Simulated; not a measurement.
LaBi:

```
CELL_PARAMETERS angstrom
0.00000 3.28250 3.28250
3.28250 0.00000 3.28250
3.28250 3.28250 0.00000
ATOMIC_POSITIONS crystal
Bi 0.50000 0.50000 0.50000
La 0.00000 0.00000 0.00000
```

| Property | Result |
| --- | --- |
| Program | unnamed code |
| Task | relaxation of cell and atoms |
| Functional | BLYP |
| Potentials or basis | built-in PAW |
| Cutoff | 420 eV (not typed: the program's choice for these potentials) |
| k mesh | 7 × 7 × 7 |
| Occupations | fermi-dirac, width 0.05 eV |
| Spin | no spin polarisation |

At the start: volume 35.37 Å³/atom.

Q: Where does the relaxation end?

A: It ends after 5 steps and the volume is 39.16 Å³/atom (+10.7 %); space group Fm-3m (No. 225, to 0.05 Å).

Step by step:
```tsv
step	energy change (eV)	largest force (eV/Å)	volume (Å³)
1	0.0000	0.0000	70.74
2	-0.0990	0.0000	81.59
3	-0.1153	0.0000	78.86
4	-0.1158	0.0000	78.32
5	-0.1167	0.0000	78.32
```

Final structure:
```
Bi La
1.0
     0.00000    3.39589    3.39589
     3.39589    0.00000    3.39589
     3.39589    3.39589    0.00000
Bi La
1 1
Direct
  0.50000 0.50000 0.50000
  0.00000 0.00000 0.00000
```

Caveat: the plane-wave basis is chosen anew once the cell has moved, so the energies of steps on either side of that aren't comparable; the PAW data sets come from PBE, with cores solved anew for the run's functional, which leaves a small shift of forces and pressure.

Run time: the BLYP cell relaxation behind this (2 atoms in its input) took 2 s of wall time on 2 threads of AMD EPYC 9R45 (Zen 5), with a peak memory of 0.46 GiB. Command: `dft run input.yaml --threads 2 --pin off --max-ram 5632MiB --backend cpu --events-out ev --progress --plain --runs-dir out`. The host was shared, and the program was a development build.
